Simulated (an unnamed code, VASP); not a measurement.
# Two plane-wave programs on RbCl

Contents of INCAR:

```
  PREC = Accurate
  ENCUT = 520
  EDIFF = 1E-8
  ISMEAR = -1
  SIGMA = 0.03
  LREAL = False
  LASPH = True
  NELM = 60
  ALGO = Normal
  ISIF = 2
  LWAVE = False
  LCHARG = False
  GGA = PS
  LEFG = True
  NBANDS = 15
```

File KPOINTS:

```
regular mesh
0
Gamma
  6 6 6
```

The input POSCAR:

```
RbCl
1.0
    3.9359705100      0.0000000000      0.0000000000
    0.0000000000      3.9359705100      0.0000000000
    0.0000000000      0.0000000000      3.9359705100
Rb Cl
1 1
Direct
    0.0000000000      0.0000000000      0.0000000000
    0.5000000000      0.5000000000      0.5000000000
```

Input for the unnamed code:

```yaml
crystal:
  lattice:
    - [3.93597051, 0.0, 0.0]
    - [0.0, 3.93597051, 0.0]
    - [0.0, 0.0, 3.93597051]
  atoms:
    - { symbol: Rb, position: [0.0, 0.0, 0.0] }
    - { symbol: Cl, position: [0.5, 0.5, 0.5] }
kpoints:
  mp_grid: { grid: [6, 6, 6] }
  band_path:
    path:
      - [0.0, 0.0, 0.0]
      - [0.0, 0.5, 0.0]
      - [0.5, 0.5, 0.0]
      - [0.0, 0.0, 0.0]
      - [0.5, 0.5, 0.5]
      - [0.0, 0.5, 0.0]
      - [0.5, 0.5, 0.5]
      - [0.5, 0.5, 0.0]
    npoints: 5
scf:
  occupations: { method: fermi_dirac, width: 0.03 }
hamiltonian:
  xc: pbesol
  pseudopotentials: { kind: paw }
output:
  forces: true
  stress: true
  eigenvalues: true
  efg: { contact_densities: true }
```

Alike in both runs: task electric field gradients; functional PBEsol; k mesh 6 × 6 × 6; occupations fermi-dirac, width 0.03 eV; no spin polarisation.

|  | VASP | unnamed code |
| --- | --- | --- |
| version | VASP 6.6.1 | unnamed code |
| potentials or method | VASP PAW PBE potentials, release 64 (Rb_sv, Cl) | PAW with the unnamed code's default frozen-core files, scalar-relativistic |
| plane-wave cutoff (eV) | 520 | 420 |
| valence electrons in the cell | 16 | 16 |

```csv
,VASP,unnamed code,unnamed code less VASP
gap on the k mesh at the Fermi level (eV),4.77,4.77,+0.002
pressure (GPa),-0.7,-0.7,-0.03
Vzz of the field gradient on the site that differs most (V/Å²),0.0,0.0,0.00
```

With one functional, cell and mesh, what is left measures potentials, basis and numerics. The unnamed code warned: «gradients_without_spin_orbit».

Caveats: the PAW data sets were made with another functional, which shifts forces and pressure a little (VASP). A k mesh can miss the band edges. A hybrid or GW would open this gap; PBEsol tends to underestimate it.

Run times:

- unnamed code: 3.2 s of wall time on 1 thread (processor not recorded), started by `dft run input.yaml --threads 1 --pin off --max-ram 2048MiB --backend cpu --events-out ev --progress --plain --runs-dir out`.

Each run was timed once on a shared host, so it is rough. A time includes anything else that the run computed. The unnamed code was a development build. These times show the scale of the cost.
